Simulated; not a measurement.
# LaGaO3 with scf.occupations.method, scf.occupations.width changed

All numbers are calculated (PBE+U (O 4 eV), no spin polarisation, no spin-orbit coupling; PAW set soft_2, 420 eV, k-mesh 6×6×6), not measured. These are the settings of the reference run.

Cell:

```xyz
10
Lattice="2.7870 1.6091 4.4856 -2.7870 1.6091 4.4856 0.0000 -3.2181 4.4856" Properties=species:S:1:pos:R:3 pbc="T T T"
La    0.0000    0.0000    3.3642
La    0.0000    0.0000   10.0926
Ga    0.0000    0.0000    0.0000
Ga    0.0000    0.0000    6.7284
O     0.3489    1.6091    7.8498
O    -1.5679   -0.5024    7.8498
O     1.2190   -1.1067    7.8498
O    -0.3489   -1.6091    5.6070
O     1.5679    0.5024    5.6070
O    -1.2190    1.1067    5.6070
```

The reference run of this cell is solved again as a single point with these keys changed:

| key | reference run | changed run |
| --- | --- | --- |
| scf.occupations.method | gaussian | methfessel_paxton |
| scf.occupations.width | 0.02 | 0.3 |

Does this change matter?



```
                                    quantity  reference run  changed run
energy, changed less reference (meV an atom)              0          0.0
                              pressure (GPa)            0.0          0.0
                        largest force (eV/Å)           0.00         0.00
                        gap on the mesh (eV)           4.39         4.39
```

The results hardly move, so these settings together matter little here. It took 9 iterations.

Caveats: a single point, atoms not relaxed again; semilocal functionals make gaps too small and can close them.

Cost: of two timed runs behind this (inputs of 10 atoms), the shorter took 3.3 s of wall time and the longer 18 s, on 8 threads of Arm Neoverse V1. Among them: PBE+U cell relaxation, 18 s. Launch command: `dft run input.yaml --threads 8 --pin off --max-ram 14336MiB --backend cpu --events-out ev --progress --plain --runs-dir out`. The hosts were shared, and the program was a development build.
